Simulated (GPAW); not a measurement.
# ZnSnSb2 (P-4m2) in GPAW: convergence with convergence criteria

Aim: find how far convergence criteria must go before the results for ZnSnSb2 settle, at LDA. This setting moves, with any that are tied to it; all else stays.

Everything below comes from runs of GPAW 26.7.0. Logs are shortened: lines on timing, memory, paths and dates and some standing lists are left out, and cuts for length are marked. The log counts tension as positive stress, the text compression.

**1. The structure**

Symmetry: P-4m2, No. 115, tetragonal system. The conventional cell has a = 4.486 Å, b = 4.486 Å, c = 6.276 Å, α = 90.00°, β = 90.00°, γ = 90.00°. Around Sb (site symmetry 2mm) lie 2 Zn at 2.64 Å and 2 Sn at 2.84 Å. Around Sn (site symmetry -4m2) lie 4 Sb at 2.84 Å. Around Zn (site symmetry -4m2) lie 4 Sb at 2.64 Å.

The cell comes from a database or a generator and needn't be the stable form of this composition.

**2. With convergence criteria density=0.001 energy=0.01 eigenstates=0.0001**

The input, run.py:

```python
from ase.dft.bandgap import bandgap
from ase.io import read, write
from ase.units import GPa
from gpaw import GPAW, PW

atoms = read('ZnSnSb2.xyz')

calc = GPAW(mode=PW(600),
            xc='LDA',
            kpts={'size': (4, 4, 3), 'gamma': True},
            occupations={'name': 'fermi-dirac', 'width': 0.05},
            nbands=43,
            convergence={'density': 0.001, 'energy': 0.01, 'eigenstates': 0.0001},
            maxiter=100,
            txt='gpaw.txt')
atoms.calc = calc
energy = atoms.get_potential_energy()
forces = atoms.get_forces()
stress = atoms.get_stress()
calc.write('gs.gpw')
write('result.traj', atoms)
print(f'Energy: {energy:.6f} eV')
print('Forces (eV/A):')
print(forces.round(4))
print('Stress (GPa):', (stress / GPa).round(3))
print('Fermi level:', round(calc.get_fermi_level(), 4), 'eV')
print(f'Gap: {bandgap(calc)[0]:.4f} eV, direct: {bandgap(calc, direct=True)[0]:.4f} eV')
```

The input, ZnSnSb2.xyz:

```xyz
4
Lattice="4.4856440300 0.0000000000 0.0000000000 0.0000000000 4.4856440300 0.0000000000 0.0000000000 0.0000000000 6.2755422500" Properties=species:S:1:pos:R:3 pbc="T T T"
Sb     2.2428220150      0.0000000000      4.8798401912
Sb     0.0000000000      2.2428220150      1.3957020588
Sn     2.2428220150      2.2428220150      3.1377711250
Zn     0.0000000000      0.0000000000      0.0000000000
```

Potentials or basis: the program's PAW data sets (release 1.2.1) made for this functional, pw.

Command:

```
$ OMP_NUM_THREADS=1 python run.py
```

Run time: 35 s. Hardware: 1 thread of Arm Neoverse V1, shared host; peak memory 0.23 GiB.

What came out:

* Free energy: -16.8481 eV
* Pressure: -2.4 GPa
* Largest force: 0.095 eV/Å
* Band gap on the k mesh: none (metal or under the smearing width)

**3. With convergence criteria default**

run.py: that of step 2 with these lines changed.

```diff
@@ -12,3 +12,2 @@
             nbands=43,
-            convergence={'density': 0.001, 'energy': 0.01, 'eigenstates': 0.0001},
             maxiter=100,
```

ZnSnSb2.xyz is that of step 2.

Potentials or basis: the program's PAW data sets (release 1.2.1) made for this functional, pw.

Command:

```
$ OMP_NUM_THREADS=1 python run.py
```

It took 45 s on 1 thread of Arm Neoverse V1, shared host; peak memory 0.23 GiB.

It converged, with:

```
Free energy            : -16.8481 eV
Pressure               : -2.4 GPa
Largest force          : 0.090 eV/Å
Band gap on the k mesh : none (metal or under the smearing width)
```

**4. With convergence criteria density=1e-05 energy=1e-05**

run.py: that of step 3 with these lines changed.

```diff
@@ -12,2 +12,3 @@
             nbands=43,
+            convergence={'density': 1e-05, 'energy': 1e-05},
             maxiter=100,
```

ZnSnSb2.xyz is that of step 3.

Command:

```
$ OMP_NUM_THREADS=1 python run.py
```

Run time: 49 s. Hardware: 1 thread of Arm Neoverse V1, shared host; peak memory 0.23 GiB.

Results (log left out):

- Free energy: -16.8481 eV
- Pressure: -2.4 GPa
- Largest force: 0.090 eV/Å
- Band gap on the k mesh: none (metal or under the smearing width)

**5. With convergence criteria density=1e-05 forces=0.0001**

run.py: that of step 4 with these lines changed.

```diff
@@ -12,3 +12,3 @@
             nbands=43,
-            convergence={'density': 1e-05, 'energy': 1e-05},
+            convergence={'density': 1e-05, 'forces': 0.0001},
             maxiter=100,
```

ZnSnSb2.xyz is that of step 4.

Command:

```
$ OMP_NUM_THREADS=1 python run.py
```

Wall time 53 s (1 thread of Arm Neoverse V1, shared host); peak memory 0.23 GiB.

The run converged. Its results:

- Free energy: -16.8481 eV
- Pressure: -2.4 GPa
- Largest force: 0.090 eV/Å
- Band gap on the k mesh: none (metal or under the smearing width)

**6. With convergence criteria density=1e-06 energy=1e-06 eigenstates=1e-10**

run.py: that of step 5 with these lines changed.

```diff
@@ -12,3 +12,3 @@
             nbands=43,
-            convergence={'density': 1e-05, 'forces': 0.0001},
+            convergence={'density': 1e-06, 'energy': 1e-06, 'eigenstates': 1e-10},
             maxiter=100,
```

ZnSnSb2.xyz is that of step 5.

Potentials or basis: the program's PAW data sets (release 1.2.1) made for this functional, pw.

Command:

```
$ OMP_NUM_THREADS=1 python run.py
```

gpaw.txt:

```text
__  _  _
 | _ |_)|_||  |
 |__||  | ||/\| - 26.7.0

Input parameters:
  mode=PW(ecut=600.0),
  convergence={'density': 1e-06, 'energy': 1e-06, 'eigenstates': 1e-10},
  kpts=MonkhorstPack(size=(4, 4, 3), gamma=True),
  maxiter=100,
  nbands=43,
  occupations=Occupations(name='fermi-dirac', width=0.05),
  xc=XC(name='LDA')

Diagonalizing LCAO Hamiltonian
Converting LCAO to pw mode
    .----------.
   /|          |
  / |          |
 *  |          |
 |  |          |
 |  | Sb       |
 |  |   Sn     |
 |  |          |
 |Sb.----------.
 | /          /
 |/          /
 Zn---------*

Atoms  # Å, Bohr magnetons
|   | symbol |        x |        y |        z |    initial magnetic moments |
|---|--------|----------|----------|----------|-----------------------------|
| 0 |     Sb | 2.242822 | 0.000000 | 4.879840 | ( 0.0000,  0.0000,  0.0000) |
| 1 |     Sb | 0.000000 | 2.242822 | 1.395702 | ( 0.0000,  0.0000,  0.0000) |
| 2 |     Sn | 2.242822 | 2.242822 | 3.137771 | ( 0.0000,  0.0000,  0.0000) |
| 3 |     Zn | 0.000000 | 0.000000 | 0.000000 | ( 0.0000,  0.0000,  0.0000) |

Unit cell  # Å
| periodic |        x |        y |        z |  lengths |    angles |
|----------|----------|----------|----------|----------|-----------|
|      yes | 4.485644 | 0.000000 | 0.000000 | 4.485644 | 90.000000 |
|      yes | 0.000000 | 4.485644 | 0.000000 | 4.485644 | 90.000000 |
|      yes | 0.000000 | 0.000000 | 6.275542 | 6.275542 | 90.000000 |

Number of symmetries: 8
Symmetry operations  # r_c * U_cc + t_c -> r_c
|   | kind |            matrix            |
|---|------|------------------------------|
| 0 |  E   |  1, 0, 0,  0, 1, 0,  0, 0, 1 |
| 1 |  σ   |  1, 0, 0,  0,-1, 0,  0, 0, 1 |
| 2 |  C2  |  0, 1, 0,  1, 0, 0,  0, 0,-1 |
| 3 |  S4  |  0, 1, 0, -1, 0, 0,  0, 0,-1 |
| 4 |  S4  |  0,-1, 0,  1, 0, 0,  0, 0,-1 |
| 5 |  C2  |  0,-1, 0, -1, 0, 0,  0, 0,-1 |
| 6 |  σ   | -1, 0, 0,  0, 1, 0,  0, 0, 1 |
| 7 |  C2  | -1, 0, 0,  0,-1, 0,  0, 0, 1 |

BZ-sampling:
  Number of BZ points: 48
  Number of IBZ points: 12

  Monkhorst-Pack size: [4, 4, 3]
  Monkhorst-Pack shift: [0.125, 0.125, 0.0]

K-points  # in reciprocal-cell coordinates
|     |                                coordinates |     weight |
|-----|--------------------------------------------|------------|
|   0 | (  0.00000000,   0.00000000,   0.00000000) | 0.02083333 |
|   1 | (  0.00000000,   0.00000000,   0.33333333) | 0.04166667 |
|   2 | (  0.25000000,   0.00000000,   0.00000000) | 0.08333333 |
|   3 | (  0.25000000,   0.00000000,   0.33333333) | 0.16666667 |
|   4 | (  0.25000000,   0.25000000,   0.00000000) | 0.08333333 |
|   5 | (  0.25000000,   0.25000000,   0.33333333) | 0.16666667 |
|   6 | (  0.50000000,   0.00000000,   0.00000000) | 0.04166667 |
|   7 | (  0.50000000,   0.00000000,   0.33333333) | 0.08333333 |
|   8 | (  0.50000000,   0.25000000,   0.00000000) | 0.08333333 |
|   9 | (  0.50000000,   0.25000000,   0.33333333) | 0.16666667 |
| ... |                                            |            |
|  11 | (  0.50000000,   0.50000000,   0.33333333) | 0.04166667 |

Plane wave coefficients: 4268
Cutoff: 600.0 eV

Spin-components: 1 (collinear spins)
Bands:           43
Projectors:      24
Spin-degeneracy: 2
Datatype:        complex128

Parallelization:
  kpt:    1
  domain: 1
  band:   1

Density:
  Valence electrons: 56.0
  Components: 1
  Grid points: [27 27 36]
  Charge: 0.0  # |e|

Potential:
  Grid points: [27 27 36]

species:
  Sb:
    name:    Antimony
    Z:       51.0
    valence: 15
    core:    36
    charge:  0.0  # [|e|]
    compensation charges:
      type: gauss
      rc: 0.36  # [Å]
      lmax: 2
    cutoffs:
      filter: 2.23  # [Å]
      core: 2.23  # [Å]
    projectors
    | kind |    occ | energy [eV] | rcut [Å] |
    |------|--------|-------------|----------|
    |   5s |  2.000 |     -13.069 |    1.154 |
    |   5p |  3.000 |      -4.994 |    1.233 |
    |   4d | 10.000 |     -33.564 |    1.196 |
    |    s |        |      14.142 |    1.154 |
    |    p |        |      22.217 |    1.233 |
    |    d |        |      -6.353 |    1.196 |

    Using partial waves for Sb as LCAO basis

  Sn:
    name:    Tin
    Z:       50.0
    valence: 14
    core:    36
    charge:  0.0  # [|e|]
    compensation charges:
      type: gauss
      rc: 0.38  # [Å]
      lmax: 2
    cutoffs:
      filter: 2.23  # [Å]
      core: 2.35  # [Å]
    projectors
    | kind |    occ | energy [eV] | rcut [Å] |
    |------|--------|-------------|----------|
    |   5s |  2.000 |     -10.799 |    1.201 |
    |   5p |  2.000 |      -3.869 |    1.270 |
    |   4d | 10.000 |     -25.910 |    1.185 |
    |    s |        |      16.413 |    1.201 |
    |    p |        |      23.342 |    1.270 |
    |    d |        |       1.302 |    1.185 |

    Using partial waves for Sn as LCAO basis

  Zn:
    name:    Zinc
    Z:       30.0
    valence: 12
    core:    18
    charge:  0.0  # [|e|]
    compensation charges:
      type: gauss
      rc: 0.37  # [Å]
      lmax: 2
    cutoffs:
      filter: 2.14  # [Å]
      core: 2.28  # [Å]
    projectors
    | kind |    occ | energy [eV] | rcut [Å] |
    |------|--------|-------------|----------|
    |   4s |  2.000 |      -6.218 |    1.286 |
    |   4p |  0.000 |      -1.230 |    1.270 |
    |   3d | 10.000 |     -10.426 |    1.180 |
    |    s |        |      20.994 |    1.286 |
    |    p |        |      25.981 |    1.270 |
    |    d |        |      16.786 |    1.180 |

    Using partial waves for Zn as LCAO basis

Reference energy: -568918.361127  # eV

eigensolver:
  PPCG
  Converge bands: occupied
  niter=2

density mixing:
  MSR1-Mixer
  Pratt-step length: 0.05
  Maximum mixing coefficient: 0.75
  Old densities: 10
  SVD Regularization: 0.005
  Good broyden scale: 1.0
  Trust region scale: 1.0
  Backstep threshold: 4.0
  History deletion threshold: 6.0
  Fourier metric: weight=20.0, sigma=0.015

occupation numbers:
  Fermi-Dirac:
    width: 0.0500  # eV

poisson solver:
  ecut: 4800.0  # eV

xc functional:
  name: None

convergence criteria:
- Maximum integral of absolute [dens]ity change: 1e-06 electrons / valence electron
- Maximum [total energy] change in last 3 cyles: 1e-06 eV / valence electron
- Maximum integral of absolute [eigenst]ate change: 1e-10 eV^2 / valence electron
maximum number of iterations: 100

SCF iterations
|iter     | |      energy | eigst |  dens |
|---------|-|-------------|-------|-------|
|iter:   1| |  -16.966085 | +0.73 |       |
|iter:   2| |  -17.056739 | -1.06 | -1.48 |
|iter:   3| |  -18.008109 | -0.86 | -1.49 |
|iter:   4| |  -16.855893 | -1.10 | -1.51 |
|iter:   5| |  -16.846522 | -2.58 | -2.11 |
|iter:   6| |  -16.845608 | -3.44 | -2.54 |
|iter:   7| |  -16.845536 | -4.05 | -2.90 |
|iter:   8| |  -16.845560 | -5.65 | -3.49 |
|iter:   9| |  -16.845561c| -6.66 | -4.29 |
|iter:  10| |  -16.845561c| -7.53 | -4.88 |
|iter:  11| |  -16.845561c| -8.54 | -5.34 |
|iter:  12| |  -16.845561c| -9.58 | -5.81 |
|iter:  13| |  -16.845561c|-10.47c| -6.39c|

Converged in 13 steps
Energy contributions relative to reference atoms: (reference = -568918.361127)

Energy contributions:
  Kinetic:          -1.822921
  Coulomb:           1.161873
  Zero:              0.375299
  External:          0.000000
  Xc:              -16.557252
  Entropy:          -0.005121
  Spinorbit:         0.000000
  ----------------------------
  Free energy:     -16.848122
  Extrapolated:    -16.845561

dipole moment: (-24.966933, -24.966933, -12.112240)  # |e|*Ang

Fermi level: 4.387
Eigenvalues  # (at kpt = [0.000, 0.000, 0.000])
| band index |      eig [eV] | occ [0-2] |
|------------|---------------|-----------|
|          0 |       -24.336 |     2.000 |
|        ... |               |           |
|         19 |        -2.866 |     2.000 |
|         20 |        -2.761 |     2.000 |
|         21 |        -2.669 |     2.000 |
|         22 |        -2.186 |     2.000 |
|         23 |         1.819 |     2.000 |
|         24 |         1.819 |     2.000 |
[... 8 lines left out ...]
|         33 |         7.324 |     0.000 |
|         34 |         9.859 |     0.000 |
|        ... |               |           |
|         42 |        14.720 |     0.000 |

No gap
No difference between direct/indirect transitions

Forces  # eV/Ang
|        x |       y |        z |
|----------|---------|----------|
|  0.00000 | 0.00000 |  0.08991 |  # Sb   0
| -0.00000 | 0.00000 | -0.08991 |  # Sb   1
|  0.00000 | 0.00000 |  0.00000 |  # Sn   2
|  0.00000 | 0.00000 |  0.00000 |  # Zn   3

Stress tensor  # eV/Ang^3
|         x |        y |         z |
|-----------|----------|-----------|
|  0.013337 | 0.000000 | -0.000000 |
|  0.000000 | 0.013337 |  0.000000 |
| -0.000000 | 0.000000 |  0.017914 |

# Writing to gs.gpw (mode='')
```

It took 57 s on 1 thread of Arm Neoverse V1, shared host; peak memory 0.23 GiB.

Results:

| Item | Value |
| --- | --- |
| Free energy | -16.8481 eV |
| Pressure | -2.4 GPa |
| Largest force | 0.090 eV/Å |
| Band gap on the k mesh | none (metal or under the smearing width) |

**7. Summary**

```
                        convergence criteria  energy less the tightest run, at zero smearing (meV/atom)  largest force (eV/Å)  SCF cycles  CPU time (s)  peak memory (GiB)
density=0.001 energy=0.01 eigenstates=0.0001                                                       0.00                 0.095           8            35               0.23
                                     default                                                       0.00                 0.090          10            45               0.23
                  density=1e-05 energy=1e-05                                                       0.00                 0.090          11            49               0.23
                 density=1e-05 forces=0.0001                                                       0.00                 0.090          13            53               0.23
density=1e-06 energy=1e-06 eigenstates=1e-10                                                       0.00                 0.090          13            57               0.23
```

Against the tightest run, the energy stays within 1 meV/atom from density=0.001 energy=0.01 eigenstates=0.0001 on; the largest force stays within 0.005 eV/Å from density=0.001 energy=0.01 eigenstates=0.0001 on. The tightest run that finished is the yardstick and may itself not be fully converged.
